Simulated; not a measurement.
# NaTiO2 (R-3m): notebook

One crystal, NaTiO2, is run at these levels: PBEsol; tasks: relaxation of cell and atoms.

Everything below comes from runs of the program. Logs are shortened: lines on timing, memory, paths and dates and some standing lists are left out, and cuts for length are marked.

### Step 1. The structure

The structure is trigonal, space group R-3m (No. 166). Conventional cell: a = 3.013 Å, b = 3.013 Å, c = 16.197 Å, α = 90.00°, β = 90.00°, γ = 120.00°. Around Ti (site symmetry -3m) lie 6 O at 2.07 Å. Na (site symmetry -3m) is surrounded by 6 O at 2.35 Å. Around O (site symmetry 3m) lie 3 Ti at 2.07 Å and 3 Na at 2.35 Å.

The cell comes from a database or a generator and needn't be the stable form of this composition.

### Step 2. Relaxation of cell and atoms, PBEsol, target pressure 5 GPa, at which the enthalpy is minimised

Input file input.yaml:

```yaml
crystal:
  lattice:
    - [1.50659145, 0.8698309792, 5.3990454898]
    - [-1.50659145, 0.8698309792, 5.3990454898]
    - [0.0, -1.7396619584, 5.3990454898]
  atoms:
    - { symbol: Ti, position: [0.5, 0.5, 0.5] }
    - { symbol: Na, position: [0.0, 0.0, 0.0] }
    - { symbol: O, position: [0.23619639, 0.23619639, 0.23619639] }
    - { symbol: O, position: [0.76380361, 0.76380361, 0.76380361] }
hamiltonian:
  xc: pbesol
  pseudopotentials: { kind: paw }
kpoints:
  mp_grid: { grid: [10, 10, 10] }
scf:
  occupations: { method: fermi_dirac, width: 0.05 }
output:
  forces: true
  stress: true
  eigenvalues: true
  write_density: true
  write_potential: true
  elf: true
  volumetric_format: npy
relax:
  f_tol: 0.01
  max_steps: 40
  cell: { stress_tol: 0.05, p_target: 5.0 }
```

Potentials or basis: built-in PAW.

Launch:

```bash
$ dft run input.yaml --threads 2 --pin off --max-ram 5632MiB --backend cpu --events-out ev --progress --plain --runs-dir out
```

The program printed:

```text
Warning: RAYON_NUM_THREADS=2 ignored (pool sized by the plan → 2); use --threads N
basis.fft_grid_basis auto: the FFT boxes are laid along the combinations [[1, -1, 0], [0, 1, 0], [0, -1, 1]] of the cell's own vectors, 3.013, 5.672 and 3.013 Å long. The dense box has 24×40×24 points. Along the cell's own vectors, as sized, it would have 40×40×40, 2.78 times as many. Of the 12 symmetry operations that the crystal satisfies within crystal.symmetry.tolerance (time reversal apart; of a slab, those that keep its plane) the dense box along the cell's own vectors carries 12, and the one as laid loses 8 of those. basis.fft_grid_basis: typed keeps the cell's own vectors: state it where this run's energies or levels are differenced outside the engine with another run's, or held beside a run that keeps those vectors. Those combinations have planes normal to reciprocal vector 3, as the cell's own vectors have. Each planar average written beside output.write_density, output.write_potential has a row for each plane of the box: 24. The volumetric files lie along those combinations, not along the cell's own vectors: a cube or XSF file states them, and fields.json those of NumPy files.
Engine: dft, x86_64-unknown-linux-gnu
Pseudopotentials: kind: paw
Pseudopotential: Ti, paw, valence charge 12, recommended cutoff 420 eV (normal), Ti.paw
Pseudopotential: Na, paw, valence charge 9, recommended cutoff 420 eV (normal), Na.paw
Pseudopotential: O, paw, valence charge 6, recommended cutoff 420 eV (normal), O.paw
Functional definition: PBEsol
  exchange = pbesol_x
  correlation = pbesol_c
Crystal: 4 atoms, lattice volume = 42.452 Å³
Basis set: ecut = 420 eV, 799 PW (Γ), FFT grids on a1−a2, a2, −a2+a3, exchange–correlation on 48×80×48 points (8 copies of the dense FFT grid, shifted against one another)
Bands: 21, of which v1, the nominal top of the filled ones, is band 17 counted from 1 (16 counted from 0)
Symmetry: 12 space group operations
Space group: R-3m (ITA 166), of the structure as read, at distance tolerance 3.5e-5 Å
k-points: 116 of 1000
Non-local potential: Ti, projectors of the file, l = 0: 3, l = 1: 2, l = 2: 3, l = 3: 1
Non-local potential: Na, projectors of the file, l = 0: 3, l = 1: 2, l = 2: 1
Non-local potential: O, projectors of the file, l = 0: 2, l = 1: 2, l = 2: 1
PAW form: soft (Blöchl's): semilocal exchange-correlation on the pseudo side does not see the compensation charge
PAW frozen core: Ti, regenerated for the run's functional, and the local potential with it (the file was generated under x = pbe(κ = 0.804, μ = 0.2195149727645171), c = pbe(β = 0.06672455060314922))
PAW frozen core: Na, regenerated for the run's functional, and the local potential with it (the file was generated under x = pbe(κ = 0.804, μ = 0.2195149727645171), c = pbe(β = 0.06672455060314922))
PAW frozen core: O, regenerated for the run's functional, and the local potential with it (the file was generated under x = pbe(κ = 0.804, μ = 0.2195149727645171), c = pbe(β = 0.06672455060314922))
PAW one-centre angular grid: Ti, 590 points (default); XC on 64 Gauss nodes
PAW one-centre angular grid: Na, 110 points (default); XC on 64 Gauss nodes
PAW one-centre angular grid: O, 110 points (default); XC on 64 Gauss nodes
Initial density: superposition of atomic densities (neutral atoms: chi_scale 0, normalization atom), corrected by the library's trained network
Initial wavefunctions: pseudopotential atomic-orbital guess
Functional: x = pbesol(κ = 0.804, μ = 0.12345679012345678), c = pbesol(β = 0.046)
SCF iter   1: F=—  HF=-5076.456766 eV  |F-HF|=—  |Δ(HF+E_count)|=         —  Δρ=1.68e-2  dr2=9.68e-2  ethr=1.77e-3  ⟨swp⟩=5.4  Hψ=9702  notcnv=0
preconditioner: auto → LDOS  [metal: Δε(μ)=0.009 eV  Ē_g=14.508 eV  σ=0.050 eV  W_gap=0.04  n_scr=16 (ndim 8)  ℏωp=27.3 eV  f_vac=0.034  D(μ)=2.32/eV (n_scr^D=28)  β→1.0]
SCF iter   2: F=—  HF=-5076.443916 eV  |F-HF|=—  |Δ(HF+E_count)|=   1.29e-2  Δρ=1.29e-2  dr2=4.32e-2  ethr=2.93e-4  ⟨swp⟩=2.0  Hψ=4872  notcnv=0
SCF iter   3: F=—  HF=-5076.431340 eV  |F-HF|=—  |Δ(HF+E_count)|=   1.26e-2  Δρ=8.44e-4  dr2=3.06e-4  ethr=1.31e-4  ⟨swp⟩=2.0  Hψ=3944  notcnv=0
[... 70 lines left out ...]
SCF converged after 5 iterations
Free energy (F): -5076.445487 eV
Harris-Foulkes:  -5076.445487 eV  (|F-HF|=3.64e-12)
Internal energy: -5076.430393 eV  (E = F + TS)
E sigma→0 (E₀):  -5076.437940 eV
Entropy (-TS):   -0.015094 eV (-3.774 meV/atom)
Fermi energy:    12.520006 eV
--- Per-component energies (eV) ---
  E_band       = -308.107208
  E_kinetic    = 749.002400
  E_local      = -2421.494276  (includes V_loc(G=0)·N_el)
  E_nonlocal   = 220.428736
  E_hartree    = 892.981865
  E_xc         = -284.273721
  E_vxc        = -362.874843  (∫ρ·V_xc dr)
  E_paw        = -1579.823418  (= ΣΔE_a)
  E_vpaw       = -279.138046  (= ΣTr[D̂ρ^β])
  E_aug_tail   = 0.005062  (compensation charges beyond the density's cutoff)
  E_ewald      = -2653.521694
  E_core_change = 0.264654  (= ΣΔE_core)
  E_smearing   = -0.015094  (= −TS)
  E_closure    = 0.000000  (closes the sum)
  Σ components = -5076.445487   (vs F -5076.445487, Δ=0.00e0)
--- Forces (eV/Å), atoms counted from 1 ---
  atom   1  Ti    -0.00000000     0.00000000    -0.00000000
  atom   2  Na     0.00000000    -0.00000000     0.00000000
  atom   3  O      0.00000000    -0.00000000    -0.00073213
  atom   4  O     -0.00000000     0.00000000     0.00073213
  max |Σ_I F_I| component: 9.25e-18 eV/Å
--- Stress (GPa, compression-positive) ---
        5.023268       0.000000       0.000000
        0.000000       5.023268      -0.000000
        0.000000      -0.000000       4.997651
  P = ⅓ Tr σ = 5.0147 GPa (50.147 kbar)
--- Band table (eV; the first three rows and the last of 116) ---
  k-point 0: bands = ["-45.4620", "-39.6635", "-21.8936", "-21.6038", "-21.6038", "-11.8687", "-11.6508", "-11.6508", "-8.1766", "-6.7426", "4.4780", "6.6144", "6.6144", "8.1396", "8.8018", "8.8018", "12.7948", "12.7948", "13.1694", "14.9719", "15.6911"]
  k-point 1: bands = ["-45.4532", "-39.6602", "-21.8766", "-21.6714", "-21.6168", "-11.8558", "-11.6888", "-11.6572", "-8.0436", "-6.7843", "4.6645", "6.3578", "6.6689", "8.2589", "8.2918", "8.6403", "12.7435", "12.9824", "13.2470", "15.2559", "15.6726"]
  k-point 2: bands = ["-45.4299", "-39.6516", "-21.8522", "-21.8242", "-21.6508", "-11.8220", "-11.7827", "-11.6739", "-7.7095", "-6.8784", "5.1260", "5.9880", "6.7811", "7.1034", "8.3108", "8.3526", "12.5129", "13.4023", "13.5388", "15.1348", "15.7932"]
  k-point 115: bands = ["-45.4620", "-39.6636", "-21.8921", "-21.6038", "-21.6038", "-11.9102", "-11.6508", "-11.6508", "-7.8612", "-7.0577", "5.2897", "6.6548", "6.6548", "6.8342", "8.7277", "8.7277", "12.8078", "12.8078", "13.3881", "15.7435", "15.7435"]
--- Relaxed structure (5 steps of the walk, 5 accepted, 2 SCFs on fresh bases) ---
  F+E_penalty+E_count = -5076.44548666 eV   max|allowed force component| = 7.321e-4 eV/Å   (the final SCF, on the basis selected at the relaxed cell)
  cell:  # Å, volume = 39.9554 Å³
    - [1.4609859485626848, 0.8435006306849268, 5.40371976924891]
    - [-1.4609859485626848, 0.8435006306849268, 5.40371976924891]
    - [1.2085599125524204e-33, -1.6870012613698535, 5.40371976924891]
  atoms:
    - { symbol: Ti, position: [0.5, 0.5, 0.5] }
    - { symbol: Na, position: [-1.2718199489238457e-19, -1.2718199489238108e-19, -1.2718199489238322e-19] }
    - { symbol: O, position: [0.23759370100922164, 0.23759370100922164, 0.23759370100922164] }
    - { symbol: O, position: [0.7624062989907782, 0.7624062989907782, 0.7624062989907782] }
```

It took 47 s on 2 threads of AMD EPYC, shared host; peak memory 0.49 GiB.

What came out:

* Free energy: -5076.4455 eV
* Relaxed volume: 9.99 Å³/atom
* Relaxed cell: a = 5.661 Å, b = 5.661 Å, c = 5.661 Å, α = 29.91°, β = 29.91°, γ = 29.91°
* Space group after relaxing (to 0.05 Å): R-3m (No. 166)
* Energy change on relaxing (the enthalpy is what falls): -3.5 meV/atom
* Ionic steps: 7
* Pressure after relaxing: 5.0 GPa
* Band gap on the k mesh: none (metal or under the smearing width)

The path:
| step | energy change (eV) | largest force (eV/Å) | volume (Å³) |
| --- | --- | --- | --- |
| 1 | 0.0000 | 0.0313 | 42.45 |
| 2 | -0.0316 | 0.1501 | 40.75 |
| 3 | -0.0223 | 0.0568 | 40.02 |
| 4 | -0.0230 | 0.0023 | 40.04 |
| 5 | -0.0166 | 0.0016 | 40.04 |
| 6 | -0.0145 | 0.0008 | 39.96 |
| 7 | -0.0142 | 0.0007 | 39.96 |

Final structure:
```
Ti Na O
1.0
     1.46099    0.84350    5.40372
    -1.46099    0.84350    5.40372
     0.00000   -1.68700    5.40372
Ti Na O
1 1 2
Direct
  0.50000 0.50000 0.50000
  0.00000 0.00000 0.00000
  0.23759 0.23759 0.23759
  0.76241 0.76241 0.76241
```

Levels at points of the mesh, in eV from the Fermi level:
| k point | band 13 | band 14 | band 15 | band 16 | band 17 | band 18 | band 19 | band 20 | band 21 |
| --- | --- | --- | --- | --- | --- | --- | --- | --- | --- |
| (0.00, 0.00, 0.00) | -5.91 | -4.38 | -3.72 | -3.72 | 0.27 | 0.27 | 0.65 | 2.45 | 3.17 |
| (0.00, 0.00, -0.50) | -6.18 | -5.79 | -5.11 | -4.51 | -0.65 | 1.78 | 1.90 | 3.53 | 3.62 |
| (0.00, -0.50, -0.50) | -5.91 | -5.79 | -4.88 | -4.51 | -0.92 | 1.78 | 1.91 | 3.64 | 3.78 |
| (-0.50, -0.50, -0.50) | -5.87 | -5.69 | -3.79 | -3.79 | 0.29 | 0.29 | 0.87 | 3.22 | 3.22 |

Caveat: the plane-wave basis is chosen anew once the cell has moved, so the energies of steps on either side of that aren't comparable; the pressure holds a Pulay correction of +0.6 GPa for the finite cutoff; an odd number of electrons without spin polarisation forces a metal; a magnetic or distorted state may lie lower; semilocal functionals often make such compounds metallic where correlation or magnetic order opens a gap, which also shifts bond lengths; the PAW data sets come from PBE, with cores solved anew for the run's functional, which leaves a small shift of forces and pressure.

### Step 3. Relaxation of cell and atoms, PBEsol, target pressure 10 GPa, at which the enthalpy is minimised

input.yaml, as its differences from that of step 2:

```diff
@@ -21,6 +21,2 @@
   eigenvalues: true
-  write_density: true
-  write_potential: true
-  elf: true
-  volumetric_format: npy
 relax:
@@ -28,2 +24,2 @@
   max_steps: 40
-  cell: { stress_tol: 0.05, p_target: 5.0 }
+  cell: { stress_tol: 0.05, p_target: 10.0 }
```

Potentials or basis: built-in PAW.

Launch:

```bash
$ dft run input.yaml --threads 2 --pin off --max-ram 5632MiB --backend cpu --events-out ev --progress --plain --runs-dir out
```

Run time: 45 s. Hardware: 2 threads of AMD EPYC, shared host; peak memory 0.49 GiB.

Results (log left out):

```
Free energy                                            : -5076.3905 eV
Relaxed volume                                         : 9.69 Å³/atom
Relaxed cell                                           : a = 5.595 Å, b = 5.595 Å, c = 5.595 Å, α = 29.99°, β = 29.99°, γ = 29.99°
Space group after relaxing (to 0.05 Å)                 : R-3m (No. 166)
Energy change on relaxing (the enthalpy is what falls) : +10.2 meV/atom
Ionic steps                                            : 7
Pressure after relaxing                                : 10.0 GPa
Band gap on the k mesh                                 : none (metal or under the smearing width)
```

Step by step:
```tsv
step	energy change (eV)	largest force (eV/Å)	volume (Å³)
1	0.0000	0.0313	42.45
2	-0.0108	0.1282	39.83
3	0.0351	0.0855	38.73
4	0.0263	0.0005	38.87
5	0.0347	0.0013	38.87
6	0.0404	0.0018	38.77
7	0.0408	0.0018	38.77
```

Final structure:
```cif
data_structure
_symmetry_space_group_name_H-M 'P 1'
_symmetry_Int_Tables_number 1
_cell_length_a 5.5953
_cell_length_b 5.5953
_cell_length_c 5.5953
_cell_angle_alpha 29.992
_cell_angle_beta 29.992
_cell_angle_gamma 29.992
_cell_volume 38.77
loop_
_atom_site_label
_atom_site_type_symbol
_atom_site_fract_x
_atom_site_fract_y
_atom_site_fract_z
_atom_site_occupancy
Ti1 Ti 0.50000 0.50000 0.50000 1
Na1 Na 0.00000 0.00000 0.00000 1
O1 O 0.23848 0.23848 0.23848 1
O2 O 0.76152 0.76152 0.76152 1
```

Levels at points of the mesh, in eV from the Fermi level:
```csv
k point,band 14,band 15,band 16,band 17,band 18,band 19,band 20,band 21
"(0.00, 0.00, 0.00)",-4.40,-3.73,-3.73,0.30,0.30,0.65,2.75,3.25
"(0.00, 0.00, -0.50)",-5.85,-5.16,-4.53,-0.68,1.88,2.02,3.69,3.73
"(0.00, -0.50, -0.50)",-5.86,-4.91,-4.52,-0.98,1.88,2.02,3.75,3.94
"(-0.50, -0.50, -0.50)",-5.76,-3.81,-3.81,0.32,0.32,0.88,3.31,3.31
```

Caveat: the plane-wave basis is chosen anew once the cell has moved, so the energies of steps on either side of that aren't comparable; the pressure holds a Pulay correction of +0.6 GPa for the finite cutoff; an odd number of electrons without spin polarisation forces a metal; a magnetic or distorted state may lie lower; semilocal functionals often make such compounds metallic where correlation or magnetic order opens a gap, which also shifts bond lengths; the PAW data sets come from PBE, with cores solved anew for the run's functional, which leaves a small shift of forces and pressure.

### Step 4. Relaxation of cell and atoms, PBEsol, target pressure 20 GPa, at which the enthalpy is minimised

input.yaml, as its differences from that of step 3:

```diff
@@ -21,2 +21,6 @@
   eigenvalues: true
+  write_density: true
+  write_potential: true
+  elf: true
+  volumetric_format: npy
 relax:
@@ -24,2 +28,2 @@
   max_steps: 40
-  cell: { stress_tol: 0.05, p_target: 10.0 }
+  cell: { stress_tol: 0.05, p_target: 20.0 }
```

Launch:

```bash
$ dft run input.yaml --threads 2 --pin off --max-ram 5632MiB --backend cpu --events-out ev --progress --plain --runs-dir out
```

Wall time 59 s (2 threads of AMD EPYC, shared host); peak memory 0.5 GiB.

Results (log left out):

* Free energy: -5076.2146 eV
* Relaxed volume: 9.22 Å³/atom
* Relaxed cell: a = 5.488 Å, b = 5.488 Å, c = 5.488 Å, α = 30.12°, β = 30.12°, γ = 30.12°
* Space group after relaxing (to 0.05 Å): R-3m (No. 166)
* Energy change on relaxing (the enthalpy is what falls): +54.2 meV/atom
* Ionic steps: 8
* Pressure after relaxing: 20.0 GPa
* Largest force after relaxing: 0.005 eV/Å
* Band gap on the k mesh: none (metal or under the smearing width)

Forces on the atoms (eV/Å):
```
Ti   0.000  0.000  0.000
Na   0.000  0.000  0.000
O    0.000  0.000 -0.005
O    0.000  0.000  0.005
```

The path:
```
step  energy change (eV)  largest force (eV/Å)  volume (Å³)
   1              0.0000                0.0313        42.45
   2              0.0778                0.0393        38.19
   3              0.2269                0.0752        36.71
   4              0.1930                0.0028        36.97
   5              0.1944                0.0002        36.96
   6              0.2049                0.0006        36.96
   7              0.2163                0.0045        36.87
   8              0.2167                0.0046        36.87
```

Final structure:
```cif
data_structure
_symmetry_space_group_name_H-M 'P 1'
_symmetry_Int_Tables_number 1
_cell_length_a 5.4876
_cell_length_b 5.4876
_cell_length_c 5.4876
_cell_angle_alpha 30.121
_cell_angle_beta 30.121
_cell_angle_gamma 30.121
_cell_volume 36.87
loop_
_atom_site_label
_atom_site_type_symbol
_atom_site_fract_x
_atom_site_fract_y
_atom_site_fract_z
_atom_site_occupancy
Ti1 Ti 0.50000 0.50000 0.50000 1
Na1 Na 0.00000 0.00000 0.00000 1
O1 O 0.23991 0.23991 0.23991 1
O2 O 0.76009 0.76009 0.76009 1
```

Levels at points of the mesh, in eV from the Fermi level:
| k point | band 12 | band 13 | band 14 | band 15 | band 16 | band 17 | band 18 | band 19 | band 20 | band 21 |
| --- | --- | --- | --- | --- | --- | --- | --- | --- | --- | --- |
| (0.00, 0.00, 0.00) | -6.04 | -6.04 | -4.41 | -3.74 | -3.74 | 0.36 | 0.36 | 0.66 | 3.28 | 3.38 |
| (0.00, 0.00, -0.50) | -6.72 | -6.45 | -5.96 | -5.24 | -4.55 | -0.74 | 2.06 | 2.22 | 3.93 | 3.98 |
| (0.00, -0.50, -0.50) | -6.68 | -6.16 | -5.98 | -4.96 | -4.54 | -1.08 | 2.06 | 2.23 | 3.95 | 4.24 |
| (-0.50, -0.50, -0.50) | -5.98 | -5.98 | -5.88 | -3.85 | -3.85 | 0.38 | 0.38 | 0.91 | 3.46 | 3.46 |

Caveat: the plane-wave basis is chosen anew once the cell has moved, so the energies of steps on either side of that aren't comparable; the pressure holds a Pulay correction of +0.7 GPa for the finite cutoff; an odd number of electrons without spin polarisation forces a metal; a magnetic or distorted state may lie lower; semilocal functionals often make such compounds metallic where correlation or magnetic order opens a gap, which also shifts bond lengths; the PAW data sets come from PBE, with cores solved anew for the run's functional, which leaves a small shift of forces and pressure.

### Step 5. Summary

| cell | target pressure (GPa) | gap on the mesh (eV) | pressure (GPa) |
| --- | --- | --- | --- |
| relaxed to 5 GPa | 5 | none | 5.0 |
| relaxed to 10 GPa | 10 | none | 10.0 |
| relaxed to 20 GPa | 20 | none | 20.0 |

Alike in all rows: task relaxation of cell and atoms; level PBEsol; potentials or basis built-in PAW; no spin polarisation; k mesh 10 × 10 × 10; cutoff (eV) 420; smearing fermi-dirac 0.05 eV.

Caveats: the plane-wave basis is chosen anew once the cell has moved, so the energies of steps on either side of that aren't comparable; an odd number of electrons without spin polarisation forces a metal; a magnetic or distorted state may lie lower; semilocal functionals often make such compounds metallic where correlation or magnetic order opens a gap, which also shifts bond lengths; the PAW data sets come from PBE, with cores solved anew for the run's functional, which leaves a small shift of forces and pressure.

Absolute energies hang on the potentials; compare differences alone.
